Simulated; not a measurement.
The calculation used an electronic-structure code, DFT PBE, scalar-relativistic, plane waves, PAW.

Structure of Be₂B:

```
Be B
1.0
     0.00000    2.28451    2.28451
     2.28451    0.00000    2.28451
     2.28451    2.28451    0.00000
Be B
2 1
Direct
  0.25000 0.25000 0.25000
  0.75000 0.75000 0.75000
  0.00000 0.00000 0.00000
```

Settings: cutoff 420 eV, Γ-centred mesh 16×16×16 on the computed 3-atom cell, Gaussian smearing of 0.10 eV; no spin polarisation.

Levels along Γ–X–U | K–Γ–L–W–X, in eV from the Fermi level, sorted by energy at each point. Points in fractions of the primitive reciprocal vectors: Γ (0.000 0.000 0.000), X (0.500 0.000 0.500), U (0.625 0.250 0.625), K (0.375 0.375 0.750), L (0.500 0.500 0.500), W (0.500 0.250 0.750).
| point | k (1/Å, with 2π) | band 1 | band 2 | band 3 | band 4 | band 5 | band 6 |
| --- | --- | --- | --- | --- | --- | --- | --- |
| Γ | 0.000 | -11.35 | 2.80 | 2.80 | 2.80 | 4.50 | 4.50 |
| - | 0.197 | -11.24 | 1.91 | 1.91 | 2.49 | 4.55 | 5.51 |
| - | 0.393 | -10.92 | 0.66 | 0.66 | 1.66 | 4.66 | 7.08 |
| - | 0.589 | -10.39 | -0.45 | -0.45 | 0.45 | 4.83 | 6.49 |
| - | 0.786 | -9.66 | -1.33 | -1.33 | -1.02 | 5.02 | 5.08 |
| - | 0.982 | -8.75 | -2.59 | -1.98 | -1.98 | 4.15 | 5.19 |
| - | 1.179 | -7.74 | -4.04 | -2.37 | -2.37 | 3.63 | 5.30 |
| X | 1.375 | -7.12 | -4.82 | -2.50 | -2.50 | 3.47 | 5.34 |
| - | 1.445 | -7.11 | -4.81 | -2.58 | -2.48 | 3.54 | 5.39 |
| - | 1.514 | -7.08 | -4.78 | -2.81 | -2.44 | 3.74 | 5.55 |
| - | 1.583 | -7.03 | -4.73 | -3.15 | -2.36 | 3.99 | 5.85 |
| - | 1.653 | -6.96 | -4.66 | -3.56 | -2.26 | 4.23 | 6.32 |
| - | 1.722 | -6.90 | -4.57 | -3.98 | -2.12 | 4.43 | 6.93 |
| - | 1.792 | -6.84 | -4.45 | -4.38 | -1.96 | 4.61 | 7.67 |
| U | 1.861 | -6.83 | -4.72 | -4.32 | -1.76 | 4.77 | 8.49 |
| K | 1.861 | -6.83 | -4.72 | -4.32 | -1.76 | 4.77 | 8.49 |
| - | 2.070 | -7.36 | -4.93 | -3.78 | -1.03 | 5.26 | 9.99 |
| - | 2.278 | -8.43 | -4.19 | -3.04 | -0.11 | 5.84 | 8.35 |
| - | 2.486 | -9.45 | -3.04 | -2.10 | 0.90 | 6.47 | 6.98 |
| - | 2.695 | -10.27 | -1.64 | -0.95 | 1.82 | 5.91 | 6.89 |
| - | 2.903 | -10.87 | -0.04 | 0.38 | 2.44 | 5.13 | 6.57 |
| - | 3.112 | -11.23 | 1.65 | 1.81 | 2.73 | 4.66 | 5.49 |
| Γ | 3.320 | -11.35 | 2.80 | 2.80 | 2.80 | 4.50 | 4.50 |
| - | 3.490 | -11.27 | 1.76 | 2.49 | 2.49 | 4.88 | 4.88 |
| - | 3.660 | -11.03 | 0.12 | 1.95 | 1.95 | 5.53 | 5.53 |
| - | 3.830 | -10.63 | -1.54 | 1.45 | 1.45 | 5.96 | 5.96 |
| - | 4.000 | -10.07 | -3.13 | 1.06 | 1.06 | 5.96 | 5.96 |
| - | 4.171 | -9.37 | -4.60 | 0.80 | 0.80 | 5.71 | 5.71 |
| - | 4.341 | -8.57 | -5.86 | 0.64 | 0.64 | 5.47 | 5.47 |
| L | 4.511 | -8.02 | -6.56 | 0.59 | 0.59 | 5.38 | 5.38 |
| - | 4.650 | -7.98 | -6.51 | 0.27 | 0.40 | 5.45 | 5.68 |
| - | 4.789 | -7.84 | -6.35 | -0.49 | -0.12 | 5.65 | 6.33 |
| - | 4.928 | -7.62 | -6.08 | -1.39 | -0.83 | 5.96 | 7.00 |
| - | 5.066 | -7.33 | -5.70 | -2.28 | -1.64 | 6.36 | 7.61 |
| - | 5.205 | -7.00 | -5.23 | -3.07 | -2.46 | 6.83 | 8.20 |
| - | 5.344 | -6.70 | -4.66 | -3.66 | -3.25 | 7.33 | 8.78 |
| W | 5.483 | -6.56 | -4.10 | -3.89 | -3.89 | 7.61 | 9.17 |
| - | 5.582 | -6.60 | -4.12 | -4.03 | -3.63 | 7.18 | 8.28 |
| - | 5.680 | -6.70 | -4.33 | -3.81 | -3.37 | 6.35 | 7.47 |
| - | 5.778 | -6.82 | -4.50 | -3.50 | -3.11 | 5.49 | 6.76 |
| - | 5.876 | -6.94 | -4.64 | -3.16 | -2.87 | 4.70 | 6.17 |
| - | 5.974 | -7.04 | -4.74 | -2.83 | -2.68 | 4.05 | 5.72 |
| - | 6.073 | -7.10 | -4.80 | -2.59 | -2.55 | 3.62 | 5.44 |
| X | 6.171 | -7.12 | -4.82 | -2.50 | -2.50 | 3.47 | 5.34 |

Cost: 1 run of about 0.46 core-minutes, on Arm Neoverse V1 (shared hosts).